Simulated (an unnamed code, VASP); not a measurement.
CsBr in VASP and in the unnamed code

```
Cs Br
1.0
     4.38931    0.00000    0.00000
     0.00000    4.38931    0.00000
     0.00000    0.00000    4.38931
Cs Br
1 1
Cartesian
  0.0000 0.0000 0.0000
  2.1947 2.1947 2.1947
```

Alike in both runs: task relaxation of cell and atoms; functional LDA; k mesh 6 × 6 × 6; occupations gaussian, width 0.02 eV; no spin polarisation.

|  | VASP | unnamed code |
| --- | --- | --- |
| version | VASP 6.6.1 | unnamed code |
| potentials or method | VASP PAW LDA potentials, release 64 (Cs_sv, Br) | scalar-relativistic, plane waves, PAW |
| plane-wave cutoff (eV) | 600 | 420 |
| valence electrons in the cell | 16 | 16 |

|  | VASP | unnamed code | unnamed code less VASP |
| --- | --- | --- | --- |
| gap on the k mesh at the Fermi level, each at its own relaxed structure (eV) | 4.51 | 4.53 | +0.017 |
| relaxed volume (Å³/atom) | 35.71 | 35.49 | -0.211 |
| relaxed cell length with the largest relative difference (Å) | 4.149 | 4.141 | -0.0082 |
| energy change over the relaxation (meV/atom) | -57 | -60 | -3.3 |

Caveats: the volume moved by over 15 %; spin-orbit coupling is left out, which moves the levels of the heavy elements. LDA usually gives volumes a few per cent too small. A hybrid or GW would open this gap; LDA tends to underestimate it.

Cost of the runs:

|  | VASP | unnamed code |
| --- | --- | --- |
| wall time | not given | 8.9 s |
| run on | 1 core | 1 thread |
| processor | Intel Xeon 6975P-C (Granite Rapids) | Intel Xeon Platinum 8488C (Sapphire Rapids) |
| launch command | `mpirun -np 1 vasp_std > vasp.out` | `dft run input.yaml --threads 1 --pin off --max-ram 2560MiB --backend cpu --events-out ev --progress --plain --runs-dir out` |

Each time is that of a single run on a shared host, so it is rough. The unnamed code's time covers its whole relaxation, of 6 steps. The unnamed code was a development build.
